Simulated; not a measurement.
# TiS: a trial structure relaxed

Aim: relax TiS from this start, structure listed in a database for this formula (P-6m2, No. 187), and see where it ends.

Method: DFT PBE, scalar-relativistic, plane waves, PAW.

1 further run of the same task is left out (for a known fault of the program).

## 1. The structure to begin with

It takes space group P-6m2 (No. 187, hexagonal). Conventional cell: a = 3.267 Å, b = 3.267 Å, c = 3.217 Å, α = 90.00°, β = 90.00°, γ = 120.00°. Ti (site symmetry -6m2) has 6 S at 2.48 Å as nearest neighbours. S (site symmetry -6m2) has 6 Ti at 2.48 Å as nearest neighbours.

As a file:

```cif
data_structure
_symmetry_space_group_name_H-M 'P-6m2'
_symmetry_Int_Tables_number 187
_cell_length_a 3.2672
_cell_length_b 3.2672
_cell_length_c 3.2171
_cell_angle_alpha 90.000
_cell_angle_beta 90.000
_cell_angle_gamma 120.000
_cell_volume 29.74
loop_
_atom_site_label
_atom_site_type_symbol
_atom_site_symmetry_multiplicity
_atom_site_Wyckoff_symbol
_atom_site_fract_x
_atom_site_fract_y
_atom_site_fract_z
_atom_site_occupancy
Ti1 Ti 1 e 0.66667 0.33333 0.00000 1
S1 S 1 b 0.00000 0.00000 0.50000 1
```

## 2. A first look at the start

Contents of input.yaml:

```yaml
crystal:
  lattice:
    - [3.2671707815, 0.0, 0.0]
    - [-1.6335853908, 2.8294528953, 0.0]
    - [0.0, 0.0, 3.21706211]
  atoms:
    - { symbol: Ti, position: [0.66666667, 0.33333333, 0.0], spin: 1.0 }
    - { symbol: S, position: [0.0, 0.0, 0.5] }
basis:
  ecutwfc: 420
kpoints:
  mp_grid: { grid: [6, 6, 6] }
hamiltonian:
  xc: pbe
scf:
  occupations: { method: gaussian, width: 0.1 }
  lower_state_search: "off"
output:
  forces: true
  stress: true
  eigenvalues: true
  populations: true
magnetization:
  spin_polarized: true
```

On the command line:

```sh
$ dft run input.yaml --threads 1 --pin off --max-ram 2560MiB --backend cpu --events-out ev --progress --plain --runs-dir out
```

Output (excerpt; [...] marks lines left out):

```text
Warning: RAYON_NUM_THREADS=1 ignored (pool sized by the plan → 1); use --threads N
[...]
Pseudopotentials: kind: paw
Pseudopotential: Ti, paw, valence charge 12, recommended cutoff 420 eV (normal), Ti.paw
Pseudopotential: S, paw, valence charge 6, recommended cutoff 420 eV (normal), S.paw
Functional definition: PBE
[...]
Crystal: 2 atoms, lattice volume = 29.740 Å³
Basis set: ecut = 420 eV, 611 PW (Γ), exchange–correlation on 48×48×48 points (8 copies of the dense FFT grid, shifted against one another)
Bands: 14, of which v1, the nominal top of the filled ones, is band 9 counted from 1 (8 counted from 0)
Symmetry: 12 space group operations
Space group: P-6m2 (ITA 187), of the structure as read, at distance tolerance 3.1e-5 Å
Magnetic group: BNS 187.209 (UNI 1439), of the structure as read, at distance tolerance 3.1e-5 Å
k-points: 28 of 216 (time reversal used)
[...]
Starting moments: Σ|m| = 1 μB on 1 of 2 sites
[...]
SCF iter   1: F=—  HF=-3404.725052 eV  |F-HF|=—  |Δ(HF+E_count)|=         —  Δρ=5.56e-2 (↑3.31e-2 ↓5.56e-2)  dr2=8.43e-1  dr2_m=4.35e-1  M=0.157 μB ∫|m|=0.301 μB  β_m=0.30  ethr=3.10e-3  ⟨swp⟩=5.0  Hψ=4116  notcnv=0
[...]
spin-set hold released at iteration 7 (site moments contracting): the magnetisation degrees of freedom join the quasi-Newton model from the next iteration; the mixer history was flushed
[...]
SCF iter  15: F=-3404.716312 eV  HF=-3404.716312 eV  |F-HF|=1.82e-12  |Δ(HF+E_count)|=  2.21e-10  Δρ=1.66e-7 (↑1.43e-7 ↓1.66e-7)  dr2=9.66e-12  dr2_m=3.91e-12  M=0.000 μB ∫|m|=0.000 μB  ethr=1.00e-12  ⟨swp⟩=1.0  Hψ=2207  notcnv=0
WARN: the starting moments were not kept: the SCF closed with an absolute magnetisation of 1.8e-6 μB, where they sum to 1 μB in size (1 site). That is at most 0.1 of that sum. Measured as dr2_m measures the in/out step, that magnetisation stands 5.9e-13 eV from none, at or under the [...]
SCF converged after 15 iterations
Magnetization: 0.0000 μB (9.0000 up, 9.0000 down)
Absolute magnetization: 0.0000 μB (∫|ρ↑−ρ↓|, with the PAW one-centre terms)
Spin contamination: 0.0000 ħ² per cell (⟨S²⟩ above its minimum at these occupations)
Per-site moments (μB) at R_I (Å): [(-2.901753777082153e-7, 1.0225930016562848), (-2.3731250294806097e-7, 1.0225930016562848)]
Free energy (F): -3404.716312 eV
[...]
E sigma→0 (E₀):  -3404.715446 eV
Entropy (-TS):   -0.001732 eV (-0.866 meV/atom)
Fermi energy:    13.586680 eV
[...]
--- Forces (eV/Å), atoms counted from 1 ---
  atom   1  Ti    -0.00000000     0.00000000    -0.00000000
  atom   2  S     -0.00000000     0.00000000    -0.00000000
[...]
--- Stress (GPa, compression-positive) ---
        0.161920       0.000000      -0.000000
       -0.000000       0.161920       0.000000
       -0.000000       0.000000       0.105465
  P = ⅓ Tr σ = 0.1431 GPa (1.431 kbar)
--- Band table (eV; the first three rows and the last of 56) ---
  k-point 0 ↑: bands = ["-43.6541", "-19.9744", "-19.8043", "-19.8043", "-2.1797", "10.4234", "10.4234", "10.8371", "11.4502", "14.8837", "14.8837", "16.1889", "16.1889", "17.4266"]
[...]
--- Löwdin populations: 2 sites ---
  site symbol       q [e]    m [muB]
     0     Ti     11.5788     0.0000
     1      S      6.2300    -0.0000
  spilling = 0.010622 (of n_electrons = 18.000000)
```

It took 2.4 s on 1 thread of Intel Xeon 6975P-C (Granite Rapids), shared host; peak memory 0.35 GiB.

By site:

```tsv
atom	Löwdin electrons
Ti1	11.58
S2	6.23
```

The Löwdin counts miss 0.19 of the 18 electrons, which the atomic orbitals do not span, so they are no charges.

Read-out: pressure 0.1 GPa, largest force 0.00 eV/Å, gap on this mesh none (metal). By this gap the next run takes a mesh of 18×18×18.

## 3. Relaxing cell and atoms

Contents of input.yaml:

```yaml
crystal:
  lattice:
    - [3.2671707815, 0.0, 0.0]
    - [-1.6335853908, 2.8294528953, 0.0]
    - [0.0, 0.0, 3.21706211]
  atoms:
    - { symbol: Ti, position: [0.66666667, 0.33333333, 0.0] }
    - { symbol: S, position: [0.0, 0.0, 0.5] }
basis:
  ecutwfc: 420
kpoints:
  mp_grid: { grid: [18, 18, 18] }
hamiltonian:
  xc: pbe
scf:
  occupations: { method: gaussian, width: 0.1 }
output:
  forces: true
  stress: true
  eigenvalues: true
  write_density: true
  write_potential: true
  elf: true
  volumetric_format: npy
relax:
  adjacent_minimum: "off"
  f_tol: 0.01
  max_steps: 80
  cell: { stress_tol: 0.05 }
```

On the command line:

```sh
$ dft run input.yaml --threads 1 --pin off --max-ram 2560MiB --backend cpu --events-out ev --progress --plain --runs-dir out
```

Output (excerpt; [...] marks lines left out):

```text
Warning: RAYON_NUM_THREADS=1 ignored (pool sized by the plan → 1); use --threads N
[...]
[... 4 set-up lines as earlier in the session ...]
[...]
Crystal: 2 atoms, lattice volume = 29.740 Å³
Basis set: ecut = 420 eV, 611 PW (Γ), exchange–correlation on 48×48×48 points (8 copies of the dense FFT grid, shifted against one another)
Bands: 13, of which v1, the nominal top of the filled ones, is band 9 counted from 1 (8 counted from 0)
[... 2 set-up lines as earlier in the session ...]
k-points: 370 of 5832 (time reversal used)
[...]
--- Stress (GPa, compression-positive) ---
        0.045785       0.000000      -0.000000
        0.000000       0.045785      -0.000000
       -0.000000      -0.000000      -0.002323
  P = ⅓ Tr σ = 0.0297 GPa (0.297 kbar)
--- Band table (eV; the first three rows and the last of 370) ---
  k-point 0: bands = ["-43.6666", "-19.9879", "-19.8165", "-19.8165", "-2.1900", "10.4165", "10.4165", "10.8135", "11.4393", "14.8699", "14.8699", "16.1710", "16.1710"]
[...]
--- Relaxed structure (2 steps of the walk, 2 accepted, 1 SCFs on fresh bases) ---
  F+E_penalty+E_count = -3404.70991559 eV   max|allowed force component| = 2.082e-17 eV/Å   (the final SCF, on the basis selected at the relaxed cell)
  cell:  # Å, volume = 29.7652 Å³
    - [3.267204254176118, 2.8867752090373745e-11, -5.1576746397337514e-20]
    - [-1.6336021271130592, 2.8294818834546747, 2.578837319906289e-20]
    - [-5.078571268173052e-20, -5.9994292463636025e-34, 3.2197737729062315]
  atoms:
    - { symbol: Ti, position: [0.6666666666666666, 0.3333333333333333, 3.912045199536573e-35] }
    - { symbol: S, position: [-9.251858607474689e-18, -1.8503717008154225e-17, 0.5] }
```

Run time: 23 s. Hardware: 1 thread of Intel Xeon 6975P-C (Granite Rapids), shared host; peak memory 0.55 GiB.

The steps of the relaxation:

```csv
step,E - E(step 1) (eV/cell),largest force component (eV/Å),pressure (GPa),volume (Å³)
1,0.0000,0.0000,0.17,29.74
2,0.0000,0.0000,0.03,29.77
3,0.0000,0.0000,0.03,29.77
```

Step 1 is the start. Step 3 repeats the geometry before it on a plane-wave basis chosen anew for that cell, so its energy need not be comparable with the rows above.

|  | before | after | change |
| --- | --- | --- | --- |
| a (Å) | 3.267 | 3.267 | 0.0 % |
| b (Å) | 3.267 | 3.267 | 0.0 % |
| c (Å) | 3.217 | 3.220 | +0.1 % |
| volume (Å³/atom) | 14.87 | 14.88 | +0.1 % |
| shortest distance (Å) | 2.479 | 2.480 | 0.0 % |
| space group (0.01 Å) | P-6m2 | P-6m2 | same |

Forces and stress were held to the start's 12 operations: a distortion of lower symmetry was not tested.

Density in a lattice plane of the grid's cell (edges 3.27 and 3.22 Å, at 0.333 of the third edge), which holds Ti.

Ten even steps from '0' (0.16 e/Å³) to '9' (10.00 e/Å³):
```
000000000002368999863100
000000000001246777642100
000000000000124555421000
000000000000012222210000
000000000000000000000000
000000000000000000000000
000000000000000000000000
000000000000000000000000
000000000000000000000000
000000000000000000000000
000000000000000000000000
000000000000000000000000
000000000000000000000000
000000000000000000000000
000000000000000000000000
000000000000012222210000
000000000000124555421000
000000000001246777642100
000000000002368999863100
000000000002468999864210
```
Columns run along the first of these edges and rows up along the second, over one cell in 24 and 20 even steps from the bottom left corner. Atoms in the plane (fractional): Ti at (0.67, 0.00).

ELF in the same plane.

Ten even steps from '0' (0.02) to '9' (0.75):
```
112333211247874212468742
123343321236776555677531
123454321124678888876321
245666542112357888753211
456777754211124555431112
678888876421111222111134
789999987643211111112346
899999998764322111223467
999999999875432222234578
999999999875433222334678
999999999875432222234578
899999998764322111223467
789999987643211111112346
678888876421111222111134
456777754211124555431112
245666542112357888753211
123454321124678888876321
123343321236776555677531
112333211247874212468742
112333211357863000368753
```
Columns run along the first of these edges and rows up along the second, over one cell in 24 and 20 even steps from the bottom left corner. Atoms in the plane (fractional): Ti at (0.67, 0.00).

Both are smooth fields of the valence electrons: close to the nuclei they are not physical.

Maxima of ELF outside the ion cores: 0.87 beside S, off the lines to its neighbours, 0.8 Å from S; 0.87 on the S–Ti line, 0.8 Å from S; 0.64 between the atoms, 1.8 Å from Ti.

## 4. Results

Formation energies count from the elements, computed with the same settings in runs not shown here.

| quantity | value |
| --- | --- |
| cell | a = 3.267 Å, b = 3.267 Å, c = 3.220 Å, α = 90.00°, β = 90.00°, γ = 120.00° |
| space group | P-6m2 (No. 187) |
| volume | 14.88 Å³/atom |
| gap on the mesh | none (metal) |
| formation energy from the elements | -1.491 eV/atom |

What this shows: The space group stayed P-6m2, and from the first guess the volume went from 14.87 to 14.88 Å³/atom. With -1.49 eV/atom it lies under the elements, which doesn't yet make it stable against other compounds of them.
